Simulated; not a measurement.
The system is SnS.

```
Sn S
1.0
     0.00000    3.26514    3.26514
     3.26514    0.00000    3.26514
     3.26514    3.26514    0.00000
Sn S
1 1
Direct
  0.00000 0.00000 0.00000
  0.25000 0.25000 0.25000
```

Measurements of this composition are mostly on another form, of space group No. 62.

- Program: an electronic-structure code
- Task: relaxation of cell and atoms
- Functional: BLYP
- Potentials or basis: all-electron LAPW, scalar-relativistic
- Basis error allowed: 0.001 eV/atom
- k mesh: 7 × 7 × 7
- Occupations: fermi-dirac, width 0.05 eV
- Spin: no spin polarisation

At the start: volume 34.81 Å³/atom.

Task: Where does the relaxation end?

Result: Over 4 steps the energy falls by 11.4 meV/atom and the volume is 36.81 Å³/atom (+5.8 %); space group F-43m (No. 216, to 0.05 Å).

Step by step:
| step | energy change (eV) | largest force (eV/Å) | volume (Å³) |
| --- | --- | --- | --- |
| 1 | 0.0000 | 0.0000 | 69.62 |
| 2 | -0.0213 | 0.0000 | 74.57 |
| 3 | -0.0227 | 0.0000 | 73.63 |
| 4 | -0.0227 | 0.0000 | 73.63 |

Final structure:
```
Sn S
1.0
     0.00000    3.32660    3.32660
     3.32660    0.00000    3.32660
     3.32660    3.32660    0.00000
Sn S
1 1
Direct
  0.00000 0.00000 0.00000
  0.25000 0.25000 0.25000
```

The BLYP cell relaxation behind this (2 atoms in its input) needed 21 s of wall time on one thread of Arm Neoverse V2, with a peak memory of 0.26 GiB. Launch command: `dft run input.yaml --threads 1 --pin off --max-ram 3072MiB --backend cpu --events-out ev --progress --plain --runs-dir out`. The host was shared with other jobs. The program was a development build.
